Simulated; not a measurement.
A plane-wave DFT run (scalar-relativistic PAW potentials unless the input names others): input and command.

```yaml
crystal:
  lattice:
    - [0.0, 3.0025, 3.0025]
    - [3.0025, 0.0, 3.0025]
    - [3.0025, 3.0025, 0.0]
  atoms:
    - { symbol: Li, position: [0.2596144924, 0.2596144924, 0.2596144924] }
    - { symbol: Li, position: [0.7596144924, 0.7596144924, 0.7596144924] }
    - { symbol: Se, position: [0.0, 0.0, 0.0] }
basis:
  ecutwfc: 500
kpoints:
  mp_grid: { grid: [8, 8, 8] }
hamiltonian:
  xc: r2scan
scf:
  max_iter: 50
output:
  forces: true
  eigenvalues: true
  stress: true
```

```bash
dft run input.yaml --threads 1 --pin off --max-ram 1228MiB --backend cpu --events-out ev --progress --plain --runs-dir out
```

Problem. Will this input run?

Solution. The program refuses it, because of no occupation method (scf.occupations: {"method": "gaussian", "width": 0.05} → not typed). With the sound run's settings it is accepted.

Abridged log:
```
Error: YAML parse error: `scf.occupations.method` is required: fixed only where the cell keeps a band gap throughout the run, explicit beside scf.occupations.values (under evaluate: without them), else a smearing such as fermi_dirac (scf.occupations.width is optional; its entry in the input reference gives the default)
```